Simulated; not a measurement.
Set up this calculation, as the native input.

* Task: single point
* Functional: PBE
* Potentials or basis: built-in PAW
* Cutoff: 420 eV (not typed: the program's choice for these potentials)
* k mesh: 8 × 8 × 8
* Occupations: fermi-dirac, width 0.05 eV
* Spin: no spin polarisation

Crystal: TiPt.

```
Pt Ti
1.0
     3.19200    0.00000    0.00000
     0.00000    3.19200    0.00000
     0.00000    0.00000    3.19200
Pt Ti
1 1
Direct
  0.99665 0.01319 0.99677
  0.48754 0.51089 0.48628
```

The cell isn't the ideal one: atoms moved at random, drawn with an rms of 0.05 Å.

One way to write it, as run:

input.yaml

```yaml
crystal:
  lattice:
    - [3.192, 0.0, 0.0]
    - [0.0, 3.192, 0.0]
    - [0.0, 0.0, 3.192]
  atoms:
    - { symbol: Pt, position: [-0.003348, 0.013192, -0.003233] }
    - { symbol: Ti, position: [0.487542, 0.51089, 0.486282] }
hamiltonian:
  xc: pbe
  pseudopotentials: { kind: paw }
kpoints:
  mp_grid: { grid: [8, 8, 8] }
scf:
  occupations: { method: fermi_dirac, width: 0.05 }
output:
  forces: true
  stress: true
  eigenvalues: true
```

Potentials or basis: built-in PAW.

Command:

```sh
$ dft run input.yaml --threads 2 --pin off --max-ram 5120MiB --backend cpu --events-out ev --progress --plain --runs-dir out
```

Results of the run:

The pressure is -1.8 GPa. The largest force is 0.108 eV/Å and the band gap on the k mesh is none (metal or under the smearing width).

Wall time 5.5 s on 2 threads of Intel(R) Xeon(R) Platinum 8259CL CPU @ 2.50GHz (Skylake/Cascade Lake), with other jobs on the host, peak memory 0.5 GiB.
